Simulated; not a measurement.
## MgTe: what symmetry allows forces and stress to be

```
CELL_PARAMETERS angstrom
4.29706 0.00000 0.00000
-2.14853 3.72137 0.00000
0.00000 0.00000 6.79102
ATOMIC_POSITIONS crystal
Mg 0.00000 0.00000 0.51237
Mg 0.00000 0.00000 0.98763
Te 0.33333 0.66667 0.25000
Te 0.66667 0.33333 0.75000
```

Theory: DFT PBE, scalar-relativistic, plane waves, PAW.

Plane waves to 420 eV, a k mesh through Γ of 9×9×4 on the computed 4-atom cell and Gaussian smearing (0.02 eV); no spin polarisation.

This distorted cell has space group P-6m2, with 12 operations.

Question: Without a calculation: in which directions can each atom feel a force?

Answer: A force must be left unchanged by every operation that keeps its atom in place, so it lies in the space that those operations leave fixed. Atoms that the group maps onto each other feel forces of one size.
```
atom site symmetry operations at the site equivalent to atom allowed force (Cartesian)
 Mg1            3m.                       6                   1   along (0.00, 0.00, 1.00)
 Mg2            3m.                       6                   1   along (0.00, 0.00, 1.00)
 Te3           -6m2                      12                   3                       none
 Te4           -6m2                      12                   4                       none
```

That leaves 1 independent force component of 12. A relaxation in this cell that keeps the symmetry moves the atoms in these directions alone.

Question: And the stress tensor?

Answer: It must be invariant under the point group, which leaves 2 independent components: yz, xz, xy vanish; xx = yy.

Question: Do the computed values obey this?

Answer: Yes. Forces (eV/Å):
```
Mg1  0.000  0.000 -0.663
Mg2  0.000  0.000  0.663
Te3  0.000  0.000  0.000
Te4  0.000  0.000  0.000
```

Stress (GPa, compression positive, xx yy zz yz xz xy): -1.18 -1.18 0.53 0.00 0.00 0.00. The program imposes the same operations on density, forces and stress, so this confirms the analysis and is no independent test of the calculation.

This form isn't the usual stable structure of the compound.

Run time: the PBE single point behind this (4 atoms in its input) needed 18 s on one thread (processor not recorded). Command: `dft run input.yaml --threads 1 --pin off --max-ram 1331MiB --backend cpu --events-out ev --progress --plain --runs-dir out`. The program was a development build.
